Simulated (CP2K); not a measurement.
BaO under changes of volume

One of the cells (20.797 Å³/atom); the others are scaled copies at fixed shape and fractional positions:

```xyz
2
Lattice="3.8891 0.0000 0.0000 1.9445 3.3680 0.0000 1.9445 1.1227 3.1754" Properties=species:S:1:pos:R:3 pbc="T T T"
Ba    0.0000    0.0000    0.0000
O     3.8891    2.2454    1.5877
```

| Property | Result |
| --- | --- |
| Program | CP2K 2026.2 |
| Functional | PBEsol |
| Potentials or basis | POTENTIAL_UZH Ba GTH-PBE-q10, O GTH-PBE-q6; TZVP-MOLOPT-PBE-GTH basis |
| Density cutoff | 8163 eV |
| k mesh | 8 × 8 × 8 |
| Occupations | fermi-dirac, width 0.05 eV |
| Spin | no spin polarisation |

```tsv
volume (Å³/atom)	energy over the lowest point (meV/atom)	pressure (GPa)	gap on the mesh (eV)
19.549	34.72	7.4	1.46
19.965	18.50	5.2	1.56
20.381	7.69	3.2	1.65
20.797	?	?	?
21.213	0.00	-0.1	1.81
21.629	2.17	-1.5	1.88
22.045	7.78	-2.8	1.94
```

Task: What does the run at 20.797 Å³/atom give?

Result: Energy over the lowest point 1.69 meV/atom; pressure 1.4 GPa; gap on the mesh 1.73 eV.

Worked out: A Birch-Murnaghan fit of order 3 (a polynomial in V^(-2/3)) to the other rows has its minimum at 21.18 Å³/atom with B0 = V·E''(V) = 76 GPa and B' = 4.7. It gives 1.69 meV/atom at 20.797 Å³/atom, against the run's 1.69, and -dE/dV = 1.4 GPa, against 1.4. A parabola through the other rows of the gap, of slope 3.97 eV per unit of ln V (its deformation potential) there, gives 1.73 eV, against the run's 1.73.

Energies are extrapolated to zero smearing.

Caveats: the potentials were made for another functional, which shifts forces and pressure; spin-orbit coupling is left out, which moves the levels of the heavy elements; the basis of atomic orbitals isn't converged, which shifts pressures, moduli and gaps.

A mesh can miss the band edges.

Time and hardware: 7 timed runs behind this (PBEsol single point; inputs of 2 atoms) took 1.7 to 2.3 min of wall time each (median 1.8 min), on one thread of Arm Neoverse V2. Launch command: `OMP_NUM_THREADS=1 cp2k.psmp -i bao_eos.inp -o bao_eos.out`. The hosts were shared, so the times are rough.
